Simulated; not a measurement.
## How far is PAW off for LuTe?

```
Lu Te
1.0
     0.00000    2.98050    2.98050
     2.98050    0.00000    2.98050
     2.98050    2.98050    0.00000
Lu Te
1 1
Cartesian
  0.0000 0.0000 0.0000
  2.9805 2.9805 2.9805
```

Atom numbers follow the list: Lu1, Te2.

The cell is COD entry 1538178, as deposited and not checked against the literature; nothing was relaxed.

All numbers are computed: DFT, PBE, PAW with the program's default frozen-core files, fully relativistic files with spin-orbit coupling; DFT, PBE, all-electron LAPW, Dirac equation with spin-orbit coupling.

For PAW: a Γ-centred 12×12×12 k mesh, Fermi–Dirac smearing of 0.03 eV, cutoff 420 eV, no spin polarisation. LAPW targets a basis error of 1 meV/atom. The runs share mesh, smearing and spin set-up. Plane-wave (PAW) pressures include the program's estimate of the Pulay term.

Stress and pressure are positive in compression.

Levels count from the Fermi level.

| quantity | PAW | LAPW |
| --- | --- | --- |
| pressure (GPa) | 2.85 | 2.86 |
| highest filled level at Γ (eV) | -0.166 | -0.166 |
| lowest empty level at Γ (eV) | 0.475 | 0.475 |
| highest filled level at W (eV) | -4.899 | -4.899 |
| lowest empty level at W (eV) | 0.727 | 0.727 |
| highest filled level at U (eV) | -0.696 | -0.696 |
| lowest empty level at U (eV) | 1.659 | 1.660 |

PAW's pressure differs from the LAPW value by about 0.01 GPa or less.

Run times: of two timed runs behind this (inputs of 2 atoms), the shorter needed 65 s of wall time and the longer 4.5 min, on one thread (processor not recorded). Launch command: `dft run input.yaml --threads 1 --pin off --max-ram 2048MiB --backend cpu --events-out ev --progress --plain --runs-dir out`. The program was a development build.
